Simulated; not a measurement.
A run on FePt₃ that went wrong

Someone meant to compute FePt₃ with PBE, plane waves and PAW and wrote this input.

```yaml
crystal:
  lattice:
    - [3.864, 0.0, 0.0]
    - [0.0, 3.864, 0.0]
    - [0.0, 0.0, 3.864]
  atoms:
    - { symbol: Fe, position: [0.0, 0.0, 0.0], spin: 3.6 }
    - { symbol: Pt, position: [0.0, 0.5, 0.5], spin: 0.42 }
    - { symbol: Pt, position: [0.5, 0.0, 0.5], spin: 0.42 }
    - { symbol: Pt, position: [0.5, 0.5, 0.0], spin: 0.42 }
basis:
  ecutwfc: 420
kpoints:
  mp_grid: { grid: [12, 12, 12] }
hamiltonian:
  xc: pbe
scf:
  occupations: { method: gaussian, width: 0.1 }
  n_extra_bands: 0
output:
  forces: true
  stress: true
  eigenvalues: true
  populations: true
magnetization:
  spin_polarized: true
```

Command:

```bash
dft run input.yaml --threads 1 --pin off --max-ram 2560MiB --backend cpu --events-out ev --progress --plain --runs-dir out
```

Output, shortened:

```text
Error: inconsistent input (scf.n_extra_bands): n_bands = 35 cannot host the net starting moment |Σ_I m_I| = 4.8600 μB: with N_el = 70 the majority spin channel must hold (N_el + |M|)/2 = 37.4300 electrons at no more than one per band — at least 38 bands (35 bands cap the reachable moment at 2·n_bands − N_el = 0.0000 μB); raise scf.n_extra_bands until at least 38 bands are solved (omitted, it auto-derives to 45)
```

Question: What is wrong, and how is it cured?

Answer: The fault is too few bands for the starting moment. The majority spin channel needs (N + |M|)/2 bands for N electrons and a moment M. The cure is more bands.

Fix (which also takes the starting moments of the reference run):

```diff
 crystal:
   atoms:
-    - { symbol: Fe, position: [0.0, 0.0, 0.0], spin: 3.6 }
-    - { symbol: Pt, position: [0.0, 0.5, 0.5], spin: 0.42 }
-    - { symbol: Pt, position: [0.5, 0.0, 0.5], spin: 0.42 }
-    - { symbol: Pt, position: [0.5, 0.5, 0.0], spin: 0.42 }
+    - { symbol: Fe, position: [0.0, 0.0, 0.0], spin: 3.64 }
+    - { symbol: Pt, position: [0.0, 0.5, 0.5], spin: 0.47 }
+    - { symbol: Pt, position: [0.5, 0.0, 0.5], spin: 0.47 }
+    - { symbol: Pt, position: [0.5, 0.5, 0.0], spin: 0.47 }
 scf:
-  n_extra_bands: 0
```

The mended run converges, with a pressure of 9.20 GPa, no gap, site moments (μB) Fe +3.27, Pt +0.38 (×3).

The mended run took 36 s on 1 thread of Intel(R) Xeon(R) Processor @ 2.70GHz (shared host), peak memory 0.61 GiB.